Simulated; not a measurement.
Straining ZnNi

Method: DFT PBE, scalar-relativistic, plane waves, PAW. Settings: 420 eV cutoff, 16×16×12 k-mesh, Gaussian smearing of 0.10 eV, no spin polarisation.

The relaxed crystal:

```
CELL_PARAMETERS angstrom
2.71344 0.00000 0.00000
0.00000 2.71344 0.00000
0.00000 0.00000 3.27957
ATOMIC_POSITIONS crystal
Zn 0.50000 0.50000 0.50000
Ni 0.00000 0.00000 0.00000
```

Deformation: uniaxial strain along a, with the lengths of b and c and the atoms relaxed and the angles held, all within the symmetry that the strain leaves. Energies are extrapolated to zero smearing.

| strain (%) | ΔE (meV/atom) | a (Å) | b (Å) | c (Å) |
| --- | --- | --- | --- | --- |
| -3.0 | 4.5 | 2.632 | 2.697 | 3.373 |
| -2.0 | 1.9 | 2.659 | 2.702 | 3.343 |
| -1.0 | 0.4 | 2.686 | 2.708 | 3.312 |
| +0.0 | 0.0 | 2.713 | 2.713 | 3.280 |
| +1.0 | 0.4 | 2.741 | 2.717 | 3.251 |
| +2.0 | 1.7 | 2.768 | 2.720 | 3.224 |
| +3.0 | 3.7 | 2.795 | 2.723 | 3.196 |

Q: What stiffness (1/V) d²E/dε² at zero strain does a cubic fit over all points give?

A: A cubic fit gives (1/V) d²E/dε² = 121 GPa at zero strain (Young's modulus along this axis, angles held).

Q: How does the free axis b answer a small strain?

A: Between the innermost points its strain is 0.18 times the applied one.

Wall times with 2 atoms in the input, where recorded: PBE single point, 7.3 s; PBE cell relaxation (6 runs), 80 to 85 s each. They ran on one thread (processor not recorded). Launch command of the longest: `dft run input.yaml --threads 1 --pin off --max-ram 1331MiB --backend cpu --events-out ev --progress --plain --runs-dir out`. This isn't a like-for-like benchmark. The program was a development build.
